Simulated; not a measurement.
ZnCu:

```xyz
2
Lattice="2.9450 0.0000 0.0000 0.0000 2.9450 0.0000 0.0000 0.0000 2.9450" Properties=species:S:1:pos:R:3 pbc="T T T"
Zn    1.4725    1.4725    1.4725
Cu    0.0000    0.0000    0.0000
```

Base run:

| Quantity | Value |
| --- | --- |
| Program | unnamed code |
| Functional | PBEsol |
| Potentials or basis | all-electron LAPW, scalar-relativistic |
| Cutoff | 295 eV (chosen from the basis error) |
| Basis error allowed | 0.001 eV/atom |
| k mesh | 9 × 9 × 9 |
| Occupations | fermi-dirac, width 0.05 eV |
| Spin | no spin polarisation |

Its results: pressure -4.5 GPa.

**Question.** After a change of settings the same cell gave: pressure -9.6 GPa. Which change was it?
A. functional from PBEsol to r2SCAN
B. functional from PBEsol to LDA
C. functional from PBEsol to PBE

**Answer.** B.

LDA binds more tightly than PBEsol, so the same cell stands under less pressure.

Run times: 4 timed runs behind this (inputs of 2 atoms) took 11 to 14 s of wall time each, on one thread of Arm Neoverse V2. The hosts were shared, and the program was a development build.
